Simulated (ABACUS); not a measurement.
# SiC (Moissanite 3C): single point with PBE

Crystal: SiC (Moissanite 3C).

```
Si C
1.0
     0.00000    2.17900    2.17900
     2.17900    0.00000    2.17900
     2.17900    2.17900    0.00000
Si C
1 1
Direct
  0.00000 0.00000 0.00000
  0.75000 0.75000 0.75000
```

```json
{
 "Program": "ABACUS 3.10.1",
 "Task": "single point",
 "Functional": "PBE",
 "Potentials or basis": "SG15 ONCV 1.2 PBE",
 "Cutoff": "1361 eV",
 "Density cutoff": "5442 eV",
 "Basis": "DZP LCAO (the cutoffs set its grid)",
 "k mesh": "4 × 4 × 4",
 "Occupations": "fermi-dirac, width 0.05 eV",
 "Spin": "no spin polarisation"
}
```

| Quantity | Value |
| --- | --- |
| Pressure | 8.7 GPa |
| Band gap on the k mesh | 1.34 eV, indirect (least direct gap 4.53 eV) |
| Mulliken charges | Si +0.13; C -0.13 e |

Levels at points of the mesh, in eV from the valence-band top:
```csv
k point,band 2,band 3,band 4,band 5,band 6,band 7
"(0.00, 0.00, 0.00)",0.00,0.00,0.00,7.14,7.26,7.26
"(0.50, 0.50, 0.50)",-8.58,-1.06,-1.06,5.49,7.18,7.18
"(0.50, 0.50, 0.00)",-7.86,-3.19,-3.19,1.34,4.29,14.08
```

Run time: 1.2 s on 8 MPI ranks on AMD EPYC 9R45 96-Core Processor (Zen 5) (shared host), peak memory 0.72 GiB a rank.

Caveat: the k mesh is coarse (spacing up to 0.62 Å⁻¹), so the values aren't converged; the atomic orbitals were generated for these runs and aren't a published set; Mulliken charges move with the basis; the basis of atomic orbitals isn't converged, which shifts pressures, moduli and gaps. Expect the measured gap to be larger: semilocal functionals such as PBE lack the derivative discontinuity.
